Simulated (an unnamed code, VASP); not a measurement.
## One calculation of AlAs, two programs

```xyz
2
Lattice="0.0000 2.8304 2.8304 2.8304 0.0000 2.8304 2.8304 2.8304 0.0000" Properties=species:S:1:pos:R:3 pbc="T T T"
As    4.2456    4.2456    4.2456
Al    0.0000    0.0000    0.0000
```

Alike in both runs: task Born charges and dielectric tensor; functional PBEsol; k mesh 8 × 8 × 8; no spin polarisation.

|  | VASP | unnamed code |
| --- | --- | --- |
| version | VASP 6.6.1 | unnamed code |
| potentials or method | VASP PAW PBE potentials, release 64 (As, Al) | unnamed-code PAW |
| plane-wave cutoff (eV) | 520 | 420 |
| occupations | fermi-dirac, width 0.05 eV | fixed |
| valence electrons in the cell | 8 | 18 |

The unnamed code gave:

| Property | Result |
| --- | --- |
| gap on the k mesh at the Fermi level (eV) | 1.33 |
| least direct gap on the mesh (eV) | 1.96 |
| mean electronic dielectric constant | 9.47 |
| mean Born charge of the atom that differs most (e) | -2.15 |

What did VASP give for the same quantities?

gap on the k mesh at the Fermi level (eV): 1.32; least direct gap on the mesh (eV): 1.98; mean electronic dielectric constant: 10.02; mean Born charge of the atom that differs most (e): -2.16.

The two sets of potentials don't hold the same shells in valence.

 A k mesh can miss the band edges.

Run times:

|  | VASP | unnamed code |
| --- | --- | --- |
| wall time | not given | 38 s |
| run on | 1 core | 2 threads |
| processor | Intel Xeon Platinum 8375C (Ice Lake) | Arm Neoverse N1 |
| launch command | `mpirun -np 1 vasp_std > vasp.out` | `dft run input.yaml --threads 2 --pin off --max-ram 5632MiB --backend cpu --events-out ev --progress --plain --runs-dir out` |

Each time is that of a single run on a host shared with other jobs, which can slow it. A time includes anything else that the run computed. The unnamed code was a development build.
